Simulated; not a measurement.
**LaCuSb2: properties at the relaxed cell**

The task here is to estimate one member of a computed series from the others.

Program: an electronic-structure code. Level of theory: DFT PBE, scalar-relativistic, plane waves, PAW. These are calculated values, not measurements.

1 further run of the same task is left out (set aside as unsound or not needed).

## Starting point

Symmetry: P4/nmm, No. 129, tetragonal system. The conventional cell has a = 4.400 Å, b = 4.400 Å, c = 10.420 Å, α = 90.00°, β = 90.00°, γ = 90.00°. La (site symmetry 4mm) is surrounded by 8 Sb at 3.28 to 3.43 Å and 4 Cu at 3.39 Å. Cu (site symmetry -4m2) has 4 Sb at 2.68 Å as nearest neighbours. Sb (site symmetry -4m2) has 4 Sb at 3.11 Å and 4 La at 3.43 Å as nearest neighbours. Sb (site symmetry 4mm) has 4 Cu at 2.68 Å as nearest neighbours.

Structure file:

```cif
data_structure
_symmetry_space_group_name_H-M 'P4/nmm:1'
_symmetry_Int_Tables_number 129
_cell_length_a 4.4004
_cell_length_b 4.4004
_cell_length_c 10.4202
_cell_angle_alpha 90.000
_cell_angle_beta 90.000
_cell_angle_gamma 90.000
_cell_volume 201.77
loop_
_atom_site_label
_atom_site_type_symbol
_atom_site_symmetry_multiplicity
_atom_site_Wyckoff_symbol
_atom_site_fract_x
_atom_site_fract_y
_atom_site_fract_z
_atom_site_occupancy
La1 La 2 c 0.00000 0.50000 0.74801 1
Cu1 Cu 2 b 0.50000 0.50000 0.50000 1
Sb1 Sb 2 a 0.50000 0.50000 0.00000 1
Sb2 Sb 2 c 0.00000 0.50000 0.35245 1
```

It goes back to an entry of the Materials Project, which need not be the stable form.

This cell was relaxed beforehand with the same method: volume 25.22 Å³/atom, gap on the mesh none (metal).

Set-up of the first run:

input.yaml

```yaml
crystal:
  lattice:
    - [4.400356121, 0.0, 0.0]
    - [0.0, 4.400356121, 0.0]
    - [0.0, 0.0, 10.4201550261]
  atoms:
    - { symbol: La, position: [0.0, 0.5, 0.7480118227] }
    - { symbol: La, position: [0.5, 0.0, 0.2519881773] }
    - { symbol: Cu, position: [0.5, 0.5, 0.5] }
    - { symbol: Cu, position: [0.0, 0.0, 0.5] }
    - { symbol: Sb, position: [0.5, 0.5, 0.0] }
    - { symbol: Sb, position: [0.0, 0.0, 0.0] }
    - { symbol: Sb, position: [0.0, 0.5, 0.3524497912] }
    - { symbol: Sb, position: [0.5, 0.0, 0.6475502088] }
basis:
  ecutwfc: 420
kpoints:
  mp_grid: { grid: [8, 8, 4] }
hamiltonian:
  xc: pbesol
scf:
  occupations: { method: gaussian, width: 0.1 }
output:
  forces: true
  stress: true
  eigenvalues: true
relax:
  adjacent_minimum: "off"
  f_tol: 0.005
  max_steps: 50
  cell: { stress_tol: 0.05 }
```

Command:

```console
$ dft run input.yaml --threads 4 --pin off --max-ram 10240MiB --backend cpu --events-out ev --progress --plain --runs-dir out
```

Steps of the session up to this table: Relaxing with PBEsol; The cell under PBE+D3(BJ); Relaxing with LDA.

One table of the session follows, with a row left open; its other results are not shown here.

It belongs to the step «Relaxed cells side by side». 

```
functional  a (Å)  b (Å)   c (Å)  volume (Å³/atom)
       PBE  4.400  4.400  10.420             25.22
    PBEsol  4.339  4.339  10.199             24.00
PBE+D3(BJ)  4.345  4.345  10.177             24.02
       LDA      ?      ?       ?                 ?
```

Estimate the missing values for LDA.

As computed: a (Å): 4.306; b (Å): 4.306; c (Å): 10.102; volume (Å³/atom): 23.41. In the column «a (Å)» it is the lowest.

Wall times with 8 atoms in the input, where recorded: PBE cell relaxation, 36 s; LDA cell relaxation, 45 s; PBEsol cell relaxation, 45 s; PBE+D3(BJ) cell relaxation, 45 s. They ran on 4 threads of Intel Xeon 6975P-C (Granite Rapids). Each time covers all that its run computed. The hosts were shared, and the program was a development build.
